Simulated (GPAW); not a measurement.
Write an ASE script for GPAW 26.7.0 that does the following.

```
Task                : relaxation of cell and atoms
Functional          : PBE
Potentials or basis : GPAW PAW data sets (gpaw-data 1.2.1)
Cutoff              : 800 eV
Basis               : pw
k mesh              : 13 × 13 × 13
Occupations         : fermi-dirac, width 0.05 eV
Spin                : no spin polarisation
Maxiter             : 150
Optimizer           : BFGS
Fmax                : 0.02 eV/Å
Max steps           : 60
Convergence         : density=1e-05 forces=0.0001
```

The structure of BN lies in BN.xyz:

```xyz
2
Lattice="0.0000000000 1.8130010000 1.8130010000 1.8130010000 0.0000000000 1.8130010000 1.8130010000 1.8130010000 0.0000000000" Properties=species:S:1:pos:R:3 pbc="T T T"
N      0.9065005000      0.9065005000      0.9065005000
B      0.0000000000      0.0000000000      0.0000000000
```

The cell is a database's computed one.

One way to write it, as run:

run.py

```python
from ase.filters import FrechetCellFilter
from ase.io import read, write
from ase.optimize import BFGS
from gpaw import GPAW, PW

atoms = read('BN.xyz')

calc = GPAW(mode=PW(800),
            xc='PBE',
            kpts={'size': (13, 13, 13), 'gamma': True},
            occupations={'name': 'fermi-dirac', 'width': 0.05},
            nbands=11,
            convergence={'density': 1e-05, 'forces': 0.0001},
            maxiter=150,
            txt='gpaw.txt')
atoms.calc = calc
opt = BFGS(FrechetCellFilter(atoms), trajectory='relax.traj', logfile='-')
done = opt.run(fmax=0.02, steps=60)
calc.write('gs.gpw')
write('result.traj', atoms)
print('Converged:', done)
print('Cell:', atoms.cell.cellpar().round(4))
print('Volume:', round(atoms.get_volume(), 4))
print(atoms.get_scaled_positions().round(5))
```

Potentials or basis: GPAW PAW data sets (gpaw-data 1.2.1), pw.

Command:

```bash
$ OMP_NUM_THREADS=1 python run.py
```

It gave:

```
Relaxed volume                         : 5.93 Å³/atom
Relaxed cell                           : a = 2.560 Å, b = 2.560 Å, c = 2.560 Å, α = 60.00°, β = 60.00°, γ = 60.00°
Space group after relaxing (to 0.05 Å) : F-43m (No. 216)
Energy gained by relaxing              : -0.1 meV/atom
Ionic steps                            : 3
Pressure after relaxing                : 0.0 GPa
Band gap on the k mesh                 : 4.54 eV, indirect (least direct gap 8.81 eV)
```

Caveat: the real-space grid changes only in steps as the cell moves; an odd mesh through Γ misses points on the zone boundary, where band edges often lie.

Wall time 30 s on 1 thread of Arm Neoverse V2, on a shared host, peak memory 0.17 GiB.
